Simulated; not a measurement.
The system is YbSi2.

```
CELL_PARAMETERS angstrom
-2.10866 2.10866 6.77742
2.10866 -2.10866 6.77742
2.10866 2.10866 -6.77742
ATOMIC_POSITIONS crystal
Yb 0.50000 0.50000 0.00000
Yb 0.25000 0.75000 0.50000
Si 0.91583 0.91583 0.00000
Si 0.66583 0.16583 0.50000
Si 0.83417 0.33417 0.50000
Si 0.08417 0.08417 0.00000
```

The cell comes from a database or a generator and needn't be the stable form of this composition.

| Quantity | Value |
| --- | --- |
| Program | unnamed code |
| Task | single point |
| Functional | PBE |
| Potentials or basis | built-in PAW |
| Cutoff | 420 eV (not typed: the program's choice for these potentials) |
| k mesh | 9 × 9 × 9 |
| Occupations | fermi-dirac, width 0.05 eV |
| Spin | collinear spin, ferromagnetic start |
| Starting moments | [1.0, 1.0, 0.0, 0.0, 0.0, 0.0] μB |

On this cell: pressure -2.6 GPa; largest force 0.263 eV/Å; net moment 0.00 μB per cell; band gap on the k mesh none (metal or under the smearing width).

The same run follows on a disturbed copy (atoms moved at random, drawn with an rms of 0.05 Å):

```xyz
6
Lattice="-2.1087 2.1087 6.7774 2.1087 -2.1087 6.7774 2.1087 2.1087 -6.7774" Properties=species:S:1:pos:R:3 pbc="T T T"
Yb   -0.0129   -0.0007    6.7640
Yb    2.0856   -0.0222    3.3587
Si    0.0206    0.0729   12.4361
Si    0.0356    2.1342    2.1987
Si    0.0227    2.0917    4.5636
Si    0.0203    0.0303    1.1160
```

Q: What does the disturbed cell give?

A: The energy (extrapolated to zero smearing) moves by +8.6 meV/atom; pressure -2.5 GPa; largest force 0.811 eV/Å; net moment 0.00 μB per cell; band gap on the k mesh none (metal or under the smearing width).

Forces in eV/Å, atoms in the order of the input:
```
Yb   0.162  0.134  0.021
Yb   0.189  0.161  0.099
Si  -0.024 -0.131 -0.800
Si  -0.143  0.000  0.482
Si  -0.067 -0.057 -0.470
Si  -0.118 -0.107  0.668
```

Stress tensor (GPa, compression positive):
```
-2.98  0.06  0.00
 0.06 -2.69 -0.09
 0.00 -0.09 -1.73
```

Caveats: spin-orbit coupling is left out, which moves the levels of the heavy elements; without U or exact exchange the f levels are misplaced, which can close gaps and shift moments and volumes; the starting moments weren't kept.

Run times: of two timed runs behind this (PBE single point; inputs of 6 atoms), the shorter needed 57 s of wall time and the longer 6.5 min, on 2 threads of Arm Neoverse V2. Launch command: `dft run input.yaml --threads 2 --pin off --max-ram 5120MiB --backend cpu --events-out ev --progress --plain --runs-dir out`. The hosts were shared, so the times are rough. The program was a development build.
